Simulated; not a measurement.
# BaLiF3 (Pm-3m): further runs

Runs on BaLiF3. Level: PBEsol. Tasks: band structure.

Program: an electronic-structure code. These are calculated values, not measurements. Logs are shortened: lines on timing, memory, paths and dates and some standing lists are left out, and cuts for length are marked.

### 1 The crystal as given

Symmetry: Pm-3m, No. 221, cubic system. The conventional cell has a = 3.989 Å, b = 3.989 Å, c = 3.989 Å, α = 90.00°, β = 90.00°, γ = 90.00°. Ba (site symmetry m-3m) is surrounded by 12 F at 2.82 Å. F (site symmetry 4/mmm) has 2 Li at 1.99 Å as nearest neighbours. Around Li (site symmetry m-3m) lie 6 F at 1.99 Å.

The cell comes from a database or a generator and needn't be the stable form of this composition.

### 2 Band structure, PBEsol

Input file input.yaml:

```yaml
crystal:
  lattice:
    - [3.98858164, 0.0, 0.0]
    - [0.0, 3.98858164, 0.0]
    - [0.0, 0.0, 3.98858164]
  atoms:
    - { symbol: Ba, position: [0.0, 0.0, 0.0] }
    - { symbol: F, position: [0.5, 0.0, 0.5] }
    - { symbol: F, position: [0.5, 0.5, 0.0] }
    - { symbol: F, position: [0.0, 0.5, 0.5] }
    - { symbol: Li, position: [0.5, 0.5, 0.5] }
hamiltonian:
  xc: pbesol
  pseudopotentials: { kind: paw }
kpoints:
  mp_grid: { grid: [7, 7, 7] }
  band_path:
    path:
      - [[0.0, 0.0, 0.0], [0.0, 0.5, 0.0], [0.5, 0.5, 0.0], [0.0, 0.0, 0.0], [0.5, 0.5, 0.5], [0.0, 0.5, 0.0]]
      - [[0.5, 0.5, 0.0], [0.5, 0.5, 0.5]]
    npoints: 14
scf:
  occupations: { method: fermi_dirac, width: 0.05 }
  n_extra_bands: 12
output:
  forces: true
  stress: true
  eigenvalues: true
  fatbands: true
```

Potentials or basis: built-in PAW.

Launch:

```console
$ dft run input.yaml --threads 2 --pin off --max-ram 5632MiB --backend cpu --events-out ev --progress --plain --runs-dir out
```

The program printed:

```text
Warning: RAYON_NUM_THREADS=2 ignored (pool sized by the plan → 2); use --threads N
scf.n_extra_bands = 12 over 17 filled bands (N_el = 34.0): the run solves 29 bands
Engine: dft, aarch64-unknown-linux-gnu
Pseudopotentials: kind: paw
Pseudopotential: Ba, paw, valence charge 10, recommended cutoff 420 eV (normal), Ba.paw
Pseudopotential: F, paw, valence charge 7, recommended cutoff 420 eV (normal), F.paw
Pseudopotential: Li, paw, valence charge 3, recommended cutoff 420 eV (normal), Li.paw
Functional definition: PBEsol
  exchange = pbesol_x
  correlation = pbesol_c
Crystal: 5 atoms, lattice volume = 63.453 Å³
Basis set: ecut = 420 eV, 1237 PW (Γ), exchange–correlation on 54×54×54 points (8 copies of the dense FFT grid, shifted against one another)
Bands: 29, of which v1, the nominal top of the filled ones, is band 17 counted from 1 (16 counted from 0)
Symmetry: 48 space group operations
Space group: Pm-3m (ITA 221), of the structure as read, at distance tolerance 4.0e-5 Å
k-points: 20 of 343
Non-local potential: Ba, projectors of the file, l = 0: 3, l = 1: 2, l = 2: 2, l = 3: 2
Non-local potential: F, projectors of the file, l = 0: 2, l = 1: 2, l = 2: 1
Non-local potential: Li, projectors of the file, l = 0: 3, l = 1: 2, l = 2: 1
PAW form: soft (Blöchl's): semilocal exchange-correlation on the pseudo side does not see the compensation charge
PAW frozen core: Ba, regenerated for the run's functional, and the local potential with it (the file was generated under x = pbe(κ = 0.804, μ = 0.2195149727645171), c = pbe(β = 0.06672455060314922))
PAW frozen core: F, regenerated for the run's functional, and the local potential with it (the file was generated under x = pbe(κ = 0.804, μ = 0.2195149727645171), c = pbe(β = 0.06672455060314922))
PAW one-centre angular grid: Ba, 194 points (default); XC on 64 Gauss nodes
PAW one-centre angular grid: F, 110 points (default); XC on 64 Gauss nodes
PAW one-centre angular grid: Li, 110 points (default); XC on 64 Gauss nodes
Initial density: superposition of atomic densities (neutral atoms: chi_scale 0, normalization atom), corrected by the library's trained network
Initial wavefunctions: pseudopotential atomic-orbital guess
Functional: x = pbesol(κ = 0.804, μ = 0.12345679012345678), c = pbesol(β = 0.046)
SCF iter   1: F=—  HF=-8476.186798 eV  |F-HF|=—  |Δ(HF+E_count)|=         —  Δρ=1.43e-2  dr2=8.13e-2  ethr=1.77e-3  ⟨swp⟩=7.3  Hψ=3432  notcnv=0  defer=17
preconditioner: auto → Resta (q_TF=auto, 2.459 Å⁻¹)  ε∞=3.1  [insulator: Δε(μ)=6.358 eV  Ē_g=18.276 eV  σ=0.050 eV  W_gap=1.00  n_scr=18 (ndim 8)  ℏωp=26.4 eV  f_vac=0.000  D(μ)=0.00/eV (n_scr^D=0)  ε∞_Penn≈3.1]
SCF iter   2: F=—  HF=-8476.160015 eV  |F-HF|=—  |Δ(HF+E_count)|=   2.68e-2  Δρ=2.37e-3  dr2=1.24e-3  ethr=2.39e-4  ⟨swp⟩=2.0  Hψ=1118  notcnv=0  defer=121
SCF iter   3: F=—  HF=-8476.159888 eV  |F-HF|=—  |Δ(HF+E_count)|=   1.28e-4  Δρ=9.57e-4  dr2=3.91e-4  ethr=3.64e-6  ⟨swp⟩=2.0  Hψ=792  notcnv=0  defer=121
SCF iter   4: F=—  HF=-8476.159953 eV  |F-HF|=—  |Δ(HF+E_count)|=   6.51e-5  Δρ=2.36e-4  dr2=1.94e-5  ethr=1.15e-6  ⟨swp⟩=3.0  Hψ=792  notcnv=0  defer=121
SCF iter   5: F=—  HF=-8476.160522 eV  |F-HF|=—  |Δ(HF+E_count)|=   5.69e-4  Δρ=2.92e-5  dr2=4.47e-7  ethr=5.70e-8  ⟨swp⟩=2.0  Hψ=782  notcnv=0  defer=121
SCF iter   6: F=-8476.160522 eV  HF=-8476.160522 eV  |F-HF|=3.08e-9  |Δ(HF+E_count)|=   6.36e-7  Δρ=4.74e-6  dr2=1.32e-8  ethr=2.94e-10  ⟨swp⟩=9.1  Hψ=3182  notcnv=0
SCF 1 converged in 6 iterations: F = -8476.160522 eV  dr2 = 1.32e-8
NSCF: frozen V_eff on 86 k-points
SCF converged after 6 iterations
Free energy (F): -8476.160522 eV
Harris-Foulkes:  -8476.160522 eV  (|F-HF|=3.08e-9)
Internal energy: -8476.160522 eV  (E = F + TS)
E sigma→0 (E₀):  -8476.160522 eV
Fermi energy:    8.160333 eV
--- Per-component energies (eV) ---
  E_band       = -150.024243
  E_kinetic    = 812.173695
  E_local      = -1909.161145  (includes V_loc(G=0)·N_el)
  E_nonlocal   = 246.322274
  E_hartree    = 702.126448
  E_xc         = -416.495724
  E_vxc        = -457.726322  (∫ρ·V_xc dr)
  E_paw        = -5740.818253  (= ΣΔE_a)
  E_vpaw       = -245.895547  (= ΣTr[D̂ρ^β])
  E_aug_tail   = 0.006169  (compensation charges beyond the density's cutoff)
  E_ewald      = -2170.592747
  E_core_change = 0.278761  (= ΣΔE_core)
  E_smearing   = -0.000000  (= −TS)
  E_closure    = -0.000000  (closes the sum)
  Σ components = -8476.160522   (vs F -8476.160522, Δ=0.00e0)
--- Forces (eV/Å), atoms counted from 1 ---
  atom   1  Ba    -0.00000000     0.00000000    -0.00000000
  atom   2  F     -0.00000000    -0.00000000     0.00000000
  atom   3  F      0.00000000     0.00000000     0.00000000
  atom   4  F      0.00000000    -0.00000000     0.00000000
  atom   5  Li     0.00000000     0.00000000     0.00000000
  max |Σ_I F_I| component: 4.47e-29 eV/Å
--- Stress (GPa, compression-positive) ---
       -1.684778       0.000000       0.000000
        0.000000      -1.684778       0.000000
        0.000000       0.000000      -1.684778
  P = ⅓ Tr σ = -1.6848 GPa (-16.848 kbar)
--- Band table (eV; the first three rows and the last of 20) ---
  k-point 0: bands = ["-35.2771", "-18.6663", "-14.7057", "-14.3356", "-14.3356", "-3.6491", "-3.6491", "-3.6491", "2.9057", "2.9057", "2.9057", "3.9389", "3.9389", "3.9389", "4.7930", "4.7930", "4.7930", "11.3781", "11.3781", "12.8007", "14.6548", "14.6548", "14.6548", "17.3203", "17.3753", "17.3753", "17.3753", "17.4535", "17.4535"]
  k-point 1: bands = ["-35.2768", "-18.6377", "-14.7250", "-14.3736", "-14.3333", "-3.6413", "-3.6127", "-3.6127", "2.8734", "2.8734", "2.9445", "3.8455", "3.8964", "3.8964", "4.6069", "4.7311", "4.7311", "11.6313", "11.7388", "13.2350", "14.7232", "14.8314", "14.8314", "17.2613", "17.2617", "17.3792", "17.3792", "17.3848", "17.4526"]
  k-point 2: bands = ["-35.2762", "-18.5709", "-14.7817", "-14.4475", "-14.3279", "-3.6246", "-3.5278", "-3.5278", "2.7534", "2.7534", "3.0700", "3.6504", "3.8810", "3.8810", "4.1944", "4.5662", "4.5662", "12.2264", "12.5398", "14.4987", "14.8945", "15.2151", "15.2151", "16.9563", "17.1095", "17.1978", "17.3721", "17.3721", "17.4670"]
  k-point 19: bands = ["-35.2729", "-18.3406", "-14.6135", "-14.5751", "-14.5751", "-4.2148", "-4.2148", "-4.1508", "2.1994", "3.6729", "3.8030", "3.8030", "4.4735", "4.4735", "4.5999", "4.6071", "4.6071", "13.0028", "13.0124", "13.0124", "16.1011", "16.1011", "16.7530", "17.0192", "17.2085", "17.2085", "17.6195", "17.6195", "17.6303"]
```

Run time: 4.7 s. Hardware: 2 threads of Arm Neoverse V1, shared host; peak memory 0.34 GiB.

Results:

* Free energy: -8476.1605 eV
* Pressure: -1.7 GPa
* Band gap on the k mesh: 6.59 eV, direct
* Band gap along the path: 6.59 eV, direct

Levels at the corners of the path, in eV from the valence-band top:
```tsv
point	band 15	band 16	band 17	band 18	band 19	band 20
Γ	0.00	0.00	0.00	6.59	6.59	8.01
X	-0.79	-0.46	-0.46	8.03	8.56	10.29
M	-0.62	-0.21	-0.18	8.83	9.15	10.78
Γ	0.00	0.00	0.00	6.59	6.59	8.01
R	-0.16	-0.16	-0.16	8.00	8.00	8.00
X	-0.79	-0.46	-0.46	8.03	8.56	10.29
M	-0.62	-0.21	-0.18	8.83	9.15	10.78
R	-0.16	-0.16	-0.16	8.00	8.00	8.00
```

Caveat: the pressure holds a Pulay correction of +0.6 GPa for the finite cutoff; spin-orbit coupling is left out, which moves the levels of the heavy elements; the PAW data sets come from PBE, with cores solved anew for the run's functional, which leaves a small shift of forces and pressure. A hybrid or GW would open this gap; PBEsol tends to underestimate it.

### 3 Band structure, PBEsol, spin-orbit coupling, no magnetisation

input.yaml, as its differences from that of step 2:

```diff
@@ -13,3 +13,6 @@
   xc: pbesol
-  pseudopotentials: { kind: paw }
+  pseudopotentials: { kind: paw_fr }
+magnetization:
+  noncollinear: true
+  spin_orbit: true
 kpoints:
@@ -28,2 +31,2 @@
   eigenvalues: true
-  fatbands: true
+  fatbands: false
```

Potentials or basis: built-in PAW.

Launch:

```console
$ dft run input.yaml --threads 2 --pin off --max-ram 5632MiB --backend cpu --events-out ev --progress --plain --runs-dir out
```

The program printed:

```text
Warning: RAYON_NUM_THREADS=2 ignored (pool sized by the plan → 2); use --threads N
scf.n_extra_bands = 12 over 34 filled bands (N_el = 34.0): the run solves 46 bands
[... 1 set-up line as earlier in the session ...]
Pseudopotentials: kind: paw_fr
Pseudopotential: Ba, paw_fr, valence charge 10, recommended cutoff 420 eV (normal), Ba.paw#standard-fr
Pseudopotential: F, paw_fr, valence charge 7, recommended cutoff 420 eV (normal), F.paw#standard-fr
Pseudopotential: Li, paw_fr, valence charge 3, recommended cutoff 420 eV (normal), Li.paw#standard-fr
[... 3 set-up lines as earlier in the session ...]
[... 59 lines left out ...]
  E_smearing   = -0.000000  (= −TS)
  E_closure    = 0.000000  (closes the sum)
  Σ components = -8480.833672   (vs F -8480.833672, Δ=0.00e0)
--- Forces (eV/Å), atoms counted from 1 ---
  atom   1  Ba     0.00000000    -0.00000000     0.00000000
  atom   2  F      0.00000000     0.00000000     0.00000000
  atom   3  F      0.00000000     0.00000000     0.00000000
  atom   4  F     -0.00000000    -0.00000000     0.00000000
  atom   5  Li    -0.00000000     0.00000000     0.00000000
  max |Σ_I F_I| component: 6.06e-29 eV/Å
--- Stress (GPa, compression-positive) ---
       -1.682857      -0.000000      -0.000000
        0.000000      -1.682857       0.000000
        0.000000       0.000000      -1.682857
  P = ⅓ Tr σ = -1.6829 GPa (-16.829 kbar)
--- Band table (eV; the first three rows and the last of 20) ---
  k-point 0: bands = ["-35.2783", "-35.2783", "-18.6348", "-18.6348", "-14.7046", "-14.7046", "-14.3375", "-14.3375", "-14.3375", "-14.3375", "-5.0118", "-5.0118", "-3.0618", "-3.0618", "-3.0618", "-3.0618", "2.8055", "2.8055", "2.9588", "2.9588", "2.9588", "2.9588", "3.9281", "3.9281", "3.9281", "3.9281", "3.9560", "3.9560", "4.6992", "4.6992", "4.8418", "4.8418", "4.8418", "4.8418", "11.3801", "11.3801", "11.3801", "11.3801", "12.8039", "12.8039", "14.6233", "14.6233", "14.6233", "14.6233", "14.7461", "14.7461"]
  k-point 1: bands = ["-35.2780", "-35.2780", "-18.6059", "-18.6059", "-14.7243", "-14.7243", "-14.3755", "-14.3755", "-14.3351", "-14.3351", "-4.9932", "-4.9932", "-3.0400", "-3.0400", "-3.0189", "-3.0189", "2.8053", "2.8053", "2.9162", "2.9162", "2.9746", "2.9746", "3.8424", "3.8424", "3.8815", "3.8815", "3.9101", "3.9101", "4.5772", "4.5772", "4.7167", "4.7167", "4.7773", "4.7773", "11.6334", "11.6334", "11.7407", "11.7407", "13.2372", "13.2372", "14.7129", "14.7129", "14.8008", "14.8008", "14.9009", "14.9009"]
  k-point 2: bands = ["-35.2773", "-35.2773", "-18.5384", "-18.5384", "-14.7826", "-14.7826", "-14.4490", "-14.4490", "-14.3298", "-14.3298", "-4.9513", "-4.9513", "-2.9893", "-2.9893", "-2.9182", "-2.9182", "2.7362", "2.7362", "2.7664", "2.7664", "3.0744", "3.0744", "3.6490", "3.6490", "3.8501", "3.8501", "3.9098", "3.9098", "4.1899", "4.1899", "4.5312", "4.5312", "4.6054", "4.6054", "12.2283", "12.2283", "12.5421", "12.5421", "14.4956", "14.4956", "14.8957", "14.8957", "15.1892", "15.1892", "15.2705", "15.2705"]
  k-point 19: bands = ["-35.2740", "-35.2740", "-18.3059", "-18.3059", "-14.6154", "-14.6154", "-14.5770", "-14.5770", "-14.5769", "-14.5769", "-5.4484", "-5.4484", "-3.6840", "-3.6840", "-3.6364", "-3.6364", "2.1971", "2.1971", "3.5244", "3.5244", "3.8415", "3.8415", "3.9220", "3.9220", "4.4677", "4.4677", "4.4735", "4.4735", "4.5887", "4.5887", "4.6016", "4.6016", "4.6228", "4.6228", "12.9803", "12.9803", "12.9858", "12.9858", "13.0709", "13.0709", "16.1087", "16.1087", "16.1201", "16.1201", "16.7750", "16.7750"]
```

bands.tsv:

```text
[... 103 lines left out ...]
```

Run time: 33 s. Hardware: 2 threads of Arm Neoverse V1, shared host; peak memory 0.55 GiB.

What came out:

```
Free energy             : -8480.8337 eV
Pressure                : -1.7 GPa
Band gap on the k mesh  : 6.54 eV, direct
Band gap along the path : 6.54 eV, direct
```

Levels at the corners of the path, in eV from the valence-band top:
```csv
point,band 32,band 33,band 34,band 35,band 36,band 37
Γ,0.00,0.00,0.00,6.54,6.54,6.54
X,-0.53,-0.49,-0.49,7.99,7.99,8.51
M,-0.26,-0.23,-0.23,8.78,8.78,9.10
Γ,0.00,0.00,0.00,6.54,6.54,6.54
R,-0.19,-0.19,-0.19,7.92,7.92,7.92
X,-0.53,-0.49,-0.49,7.99,7.99,8.51
M,-0.26,-0.23,-0.23,8.78,8.78,9.10
R,-0.19,-0.19,-0.19,7.92,7.92,7.92
```

Caveat: the pressure holds a Pulay correction of +0.6 GPa for the finite cutoff; the PAW data sets come from PBE, with cores solved anew for the run's functional, which leaves a small shift of forces and pressure.
